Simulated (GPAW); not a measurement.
Runs of GPAW 26.7.0 on Sn2Pt. The structure is cubic, space group Fm-3m (No. 225). The conventional cell has a = 6.425 Å, b = 6.425 Å, c = 6.425 Å, α = 90.00°, β = 90.00°, γ = 90.00°. Pt (site symmetry m-3m) is surrounded by 8 Sn at 2.78 Å. Sn (site symmetry -43m) is surrounded by 4 Pt at 2.78 Å. 

| level | gap on the mesh (eV) | pressure (GPa) | relaxed volume (Å³/atom) |
| --- | --- | --- | --- |
| PBEsol+D3 | none | 0.0 | (a) |
| PBEsol | none | 0.0 | 22.36 |
| PBEsol+D3(BJ)+ATM | none | 0.0 | 21.76 |
| PBEsol+D3(BJ) | none | 0.1 | 21.66 |
| PBEsol+D4 | none | 0.0 | (b) |

Alike in all rows: task relaxation of cell and atoms; potentials or basis PAW data sets generated in the run's folder for this functional, pw; no spin polarisation; cell relaxed; k mesh 7 × 7 × 7; cutoff (eV) 600; smearing fermi-dirac 0.05 eV.

Task: Fill in the values left out.

Result: (a) 21.87; (b) 21.96.

Caveats: the real-space grid changes only in steps as the cell moves; pairwise dispersion overbinds metals, which lowers pressure and volume (some runs).

A k mesh can miss the band edges, and the runs leave out spin-orbit coupling on Pt, Sn.

A gap of «none» marks a metal or a gap under the smearing width.

Runs at the PBE level aren't shown here.

Cost: 5 timed runs behind this (inputs of 3 atoms) took 1.7 to 3.3 min of wall time each (median 1.8 min), on one thread of Arm Neoverse V1. Among them: PBEsol+D3 cell relaxation, 1.7 min; PBEsol cell relaxation, 1.8 min; PBEsol+D3(BJ) cell relaxation, 1.9 min; PBEsol+D4 cell relaxation, 3.3 min. The times give a sense of scale, and aren't a controlled comparison. The hosts were shared with other jobs.
